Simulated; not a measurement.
A plane-wave DFT run (scalar-relativistic PAW potentials unless the input names others): input and command.

```yaml
crystal:
  lattice:
    - [2.8048707406, 0.0, 0.0]
    - [-1.4024353703, 2.4290684489, 0.0]
    - [0.0, 0.0, 40.273250314]
  atoms:
    - { symbol: O, position: [0.9973932847, 0.9947865694, 0.4177690679] }
    - { symbol: Ni, position: [0.3310006067, 0.6620012134, 0.4415855088] }
    - { symbol: O, position: [0.6647175761, 0.3294351522, 0.4653496646] }
    - { symbol: O, position: [0.4973932847, 0.9947865694, 0.5346503094] }
    - { symbol: Ni, position: [0.8307257483, 0.6614514966, 0.5584145212] }
    - { symbol: O, position: [0.1639468519, 0.3278937038, 0.5822309281] }
  periodic: [true, true, false]
basis:
  ecutwfc: 420
kpoints:
  mp_grid: { grid: [12, 12, 1] }
hamiltonian:
  xc: pbe
  dispersion: d3bj
  hubbard: { sites: [{ species: Ni, l: d, u_eff: 6.2 }] }
  pseudopotentials: { kind: nc }
scf:
  occupations: { method: gaussian, width: 0.02 }
  max_iter: 60
output:
  forces: true
  eigenvalues: true
  stress: true
magnetization:
  spin_polarized: true
  spin_orbit: true
```

```bash
dft run input.yaml --threads 4 --pin off --max-ram 10240MiB --backend cpu --events-out ev --progress --plain --runs-dir out
```

Q: What is wrong with this input?

A: The program refuses it, because of spin-orbit coupling on scalar files and without noncollinear: true (magnetization: not typed → {"spin_polarized": true, "spin_orbit": true}; hamiltonian.pseudopotentials: not typed → {"kind": "nc"}). Without those keys it is accepted.

Abridged log:
```
Error: 2 input errors — fix all and re-run
  1. inconsistent input (magnetization.spin_orbit, magnetization.noncollinear): true requires noncollinear: true — spin–orbit coupling acts on 2-spinor wavefunctions; set both flags
  2. inconsistent input (magnetization.spin_orbit, hamiltonian.pseudopotentials.kind): true requires a fully-relativistic hamiltonian.pseudopotentials.kind (nc_fr or paw_fr), or kind: all_electron without datasets and paw, which then solves Dirac's equation on LAPW. paw_fr resolves this project's PAW files (source: dft) by j as it reads them
```